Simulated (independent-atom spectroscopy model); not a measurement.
## Electron backscattering and penetration of LiGaGe

Material: LiGaGe, density 4.841 g/cm³ (from a cell in the Crystallography Open Database). Simulated by single-scattering Monte Carlo in a thick homogeneous target (6000 tracks per energy, so values carry statistical noise): Dirac partial-wave elastic cross sections of free atoms and continuous slowing down by the Joy-Luo formula, without straggling or secondary electrons. Tracks are followed down to 3 % of the beam energy or 100 eV, whichever is larger.

Input settings:

```yaml
task: "sem"
elements: ["Li", "Ga", "Ge"]
counts: [1, 1, 1]
density: 4.841   # g/cm^3
beam_energy: [10, 20, 30]   # keV
tilt: 30   # deg
```

Beam tilt 30° from the normal.

```
beam (keV)  backscatter coefficient  mean exit energy / beam energy  depth holding 99 % of tracks (nm)  median deposition depth (nm)  radius holding 90 % of exits (nm)
        10                     0.34                            0.71                                610                           180                                350
        20                     0.35                            0.71                               1900                           570                               1100
        30                     0.36                            0.72                               3800                          1100                               2200
```

Run: 1.8 s of CPU time on 1 thread of Intel(R) Xeon(R) Processor @ 2.60GHz (shared host), peak memory 0.87 GiB.
